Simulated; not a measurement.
Runs of the program on Pb. The structure is cubic, space group Im-3m (No. 229). Conventional cell: a = 3.959 Å, b = 3.959 Å, c = 3.959 Å, α = 90.00°, β = 90.00°, γ = 90.00°. Pb (site symmetry m-3m) has 8 Pb at 3.43 Å as nearest neighbours. This isn't the form of Pb at room conditions, which is fcc.

```tsv
task	level	cutoff (eV)	pressure (GPa)	V0 of scaled cells (Å³/atom)	B0 (GPa)
band structure	PBE	163	0.8	-	-
band structure	PBEsol	163	-2.0	-	-
equation of state	PBEsol	-	-	29.65	(a)
equation of state	r2SCAN	-	-	30.75	(b)
band structure	LDA	163	-3.4	-	-
```

Alike in all rows: potentials or basis all-electron LAPW, scalar-relativistic; no spin polarisation; cell as given; k mesh 9 × 9 × 9; smearing fermi-dirac 0.05 eV; basis error allowed 0.001 eV/atom.

**Question.** Fill in the values left out.

**Answer.** (a) 49; (b) 44.

Timing: 5 timed runs behind this needed 4.6 to 32 s of wall time each (median 4.8 s), on one thread of Arm Neoverse V2. The hosts were shared, so the times are rough. The program was a development build.
